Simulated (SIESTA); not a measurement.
# HfPbO3 under changes of volume

One of the cells (14.351 Å³/atom); the others are scaled copies at fixed shape and fractional positions:

```
Pb Hf O
1.0
     4.15548    0.00000    0.00000
     0.00000    4.15548    0.00000
     0.00000    0.00000    4.15548
Pb Hf O
1 1 3
Direct
  0.00000 0.00000 0.00000
  0.50000 0.50000 0.50000
  0.50000 0.50000 0.00000
  0.50000 0.00000 0.50000
  0.00000 0.50000 0.50000
```

The cell comes from a database or a generator and needn't be the stable form of this composition.

| Quantity | Value |
| --- | --- |
| Program | SIESTA 5.4.2 |
| Functional | PBEsol |
| Potentials or basis | PseudoDojo 0.4 standard (PBEsol files) |
| Basis | DZP (energy shift 0.003 Ry; two zetas on semicore shells) |
| Grid cutoff | 800 Ry |
| Energy shift | 0.003 Ry |
| k mesh | 5 × 5 × 5 |
| Occupations | fermi-dirac, width 0.05 eV |
| Spin | no spin polarisation |

```tsv
volume (Å³/atom)	energy over the lowest point (meV/atom)	pressure (GPa)	gap on the mesh (eV)
13.490	13.76	8.1	3.07
13.777	3.16	3.8	2.98
14.064	0.00	-0.1	2.90
14.351	3.37	-3.5	2.82
14.638	12.56	-6.6	2.74
14.925	?	?	?
15.212	46.16	-11.9	2.60
```

What does the run at 14.925 Å³/atom give?

Energy over the lowest point 26.97 meV/atom; pressure -9.4 GPa; gap on the mesh 2.67 eV.

Worked out: A Birch-Murnaghan fit of order 3 (a polynomial in V^(-2/3)) to the other rows has its minimum at 14.05 Å³/atom with B0 = V·E''(V) = 180 GPa and B' = 4.6. It gives 27.04 meV/atom at 14.925 Å³/atom, against the run's 26.97, and -dE/dV = -9.4 GPa, against -9.4. A straight line through the other rows of the gap, of slope -3.91 eV per unit of ln V, gives 2.67 eV, against the run's 2.67.

Energies are extrapolated to zero smearing.

Caveats: short orbitals over semicore shells can move pressures by several GPa; spin-orbit coupling is left out, which as a rule narrows the gap of such compounds by several tenths of an eV; an odd mesh through Γ misses points on the zone boundary, where band edges often lie; the basis of atomic orbitals isn't converged, which shifts pressures, moduli and gaps.

Time and hardware: 7 timed runs behind this (PBEsol single point; inputs of 5 atoms) needed 96 s to 2.1 min of wall time each (median 1.7 min), on one thread of Arm Neoverse V2. Launch command of the longest: `siesta HfPbO3.fdf > HfPbO3.out 2>&1`. The hosts were shared with other jobs.
